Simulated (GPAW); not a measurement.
Set up this calculation in GPAW 26.7.0, as an ASE script.

```
Task                : relaxation of cell and atoms
Functional          : PBEsol
Dispersion          : D3(BJ)+ATM
Potentials or basis : PAW data sets generated in the run's folder for this functional
Cutoff              : 600 eV
Basis               : pw
k mesh              : 7 × 7 × 7
Occupations         : fermi-dirac, width 0.05 eV
Spin                : no spin polarisation
Maxiter             : 150
Optimizer           : BFGS
Fmax                : 0.02 eV/Å
Max steps           : 60
Convergence         : density=1e-05 forces=0.0001
```

The system is Ti3Si.

```
Ti Si
1.0
     0.00000    3.14436    3.14436
     3.14436    0.00000    3.14436
     3.14436    3.14436    0.00000
Ti Si
3 1
Direct
  0.00000 0.00000 0.00000
  0.25000 0.25000 0.25000
  0.75000 0.75000 0.75000
  0.50000 0.50000 0.50000
```

The cell comes from a database or a generator and needn't be the stable form of this composition.

These files were run (other wordings do the same):

run.py

```python
from ase import Atoms
from ase.calculators.mixing import SumCalculator
from ase.filters import FrechetCellFilter
from ase.io import write
from ase.optimize import BFGS
from dftd3.ase import DFTD3
from gpaw import GPAW, PW, setup_paths

setup_paths.insert(0, '.')

atoms = Atoms(['Ti', 'Ti', 'Ti', 'Si'],
              cell=[[0.0, 3.144356, 3.144356],
                    [3.144356, 0.0, 3.144356],
                    [3.144356, 3.144356, 0.0]],
              scaled_positions=[[0.0, 0.0, 0.0],
                                [0.25, 0.25, 0.25],
                                [0.75, 0.75, 0.75],
                                [0.5, 0.5, 0.5]],
              pbc=True)

calc = GPAW(mode=PW(600),
            xc='PBEsol',
            kpts={'size': (7, 7, 7), 'gamma': True},
            occupations={'name': 'fermi-dirac', 'width': 0.05},
            nbands=38,
            convergence={'density': 1e-05, 'forces': 0.0001},
            maxiter=150,
            txt='gpaw.txt')
atoms.calc = SumCalculator([calc, DFTD3(damping='d3bj', params_tweaks=dict(method='pbesol', atm=True))])
opt = BFGS(FrechetCellFilter(atoms), trajectory='relax.traj', logfile='-')
done = opt.run(fmax=0.02, steps=60)
calc.write('gs.gpw')
write('result.traj', atoms)
print('Converged:', done)
print('Cell:', atoms.cell.cellpar().round(4))
print('Volume:', round(atoms.get_volume(), 4))
print(atoms.get_scaled_positions().round(5))
```

Potentials or basis: PAW data sets generated in the run's folder for this functional, pw.

The run is started by

```bash
$ gpaw-setup -f PBEsol Si Ti
$ OMP_NUM_THREADS=1 python run.py
```

It gave:

```
Relaxed volume                         : 14.44 Å³/atom
Relaxed cell                           : a = 4.339 Å, b = 4.339 Å, c = 4.339 Å, α = 60.00°, β = 60.00°, γ = 60.00°
Space group after relaxing (to 0.05 Å) : Fm-3m (No. 225)
Energy gained by relaxing              : 32.1 meV/atom
Ionic steps                            : 4
Pressure after relaxing                : 0.0 GPa
Band gap on the k mesh                 : none (metal or under the smearing width)
Dispersion energy per atom             : -0.560 eV
```

Caveat: the real-space grid changes only in steps as the cell moves; pairwise dispersion overbinds metals, which lowers pressure and volume.

Wall time 2.3 min on 1 thread of Arm Neoverse V2 (shared host), peak memory 0.26 GiB.
